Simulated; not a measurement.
Energy ranking of BiS₂ structures

All numbers below come from DFT PBE, scalar-relativistic, plane waves, PAW. Settings: cutoff 420 eV, Γ-centred meshes no coarser than 0.19 Å⁻¹ for metals and 0.3 Å⁻¹ for insulators (2π included), Gaussian smearing.

Temperature and zero-point effects are left out. The comparison covers the computed candidates alone. For metals, differences of a few meV/atom aren't resolved. Spin–orbit coupling is left out. No run is spin-polarised.

```
#   started from         space group  atoms  V (Å³/atom)  ΔE (meV/atom)  gap on mesh (eV)
1  database cell       C2/m (No. 12)     12         25.7              0              1.16
2  a random cell  I4_1/amd (No. 141)      6         32.1            364              0.00
3  a random cell       Cmcm (No. 63)      6         31.9            476              0.00
```

The lowest structure: Space group C2/m (No. 12), monoclinic, a = 15.937 Å, b = 4.085 Å, c = 11.872 Å, β = 127.2°. Bi on Wyckoff site i (2 atoms of the primitive cell) is coordinated by 1 S at 2.62 Å and 4 S at 2.82–2.92 Å; around Bi on Wyckoff site i (2 atoms of the primitive cell) lie 1 S at 2.62 Å and 4 S at 2.85–2.88 Å; around S on Wyckoff site i (2 atoms of the primitive cell) lie 1 Bi at 2.62 Å and 2 Bi at 2.82 Å; around S on Wyckoff site i (2 atoms of the primitive cell) lie 1 Bi at 2.62 Å and 2 Bi at 2.85 Å; S on Wyckoff site i (2 atoms of the primitive cell) has 1 S at 2.08 Å. Its energy against the elements is -0.274 eV/atom. Energies over the elements count from the lowest elemental structures computed at the same level, with no empirical corrections.

Space group C2/m (No. 12). a = 15.937 Å, b = 4.085 Å, c = 11.872 Å, α = 90.00°, β = 127.16°, γ = 90.00°
```
atom  site  symmetry       x       y       z
  Bi    4i         m  0.1999  0.5000  0.5966
  Bi    4i         m  0.1102  0.5000  0.8988
   S    4i         m  0.1574  0.5000  0.3458
   S    4i         m  0.2086  0.0000  0.8488
   S    4i         m  0.5789  0.5000  0.0408
   S    4i         m  0.9638  0.0000  0.5497
```

The second: Space group I4_1/amd (No. 141), tetragonal, a = 5.258 Å, c = 13.948 Å. Bi is coordinated by 6 S at 2.73–2.74 Å; S has 3 Bi at 2.73–2.74 Å and 2 S at 3.30 Å.

Cost: 7 of the runs behind this (inputs of 2 to 32 atoms) took 23 s to 4.3 min of wall time each (median 1.8 min), on 1 to 10 threads of various Arm Neoverse and Intel Xeon processors (where recorded). Launch command of the longest: `dft run input.yaml --threads 1 --pin off --max-ram 2560MiB --backend cpu --events-out ev --progress --plain --runs-dir out`. Some hosts were shared, and the program was a development build.
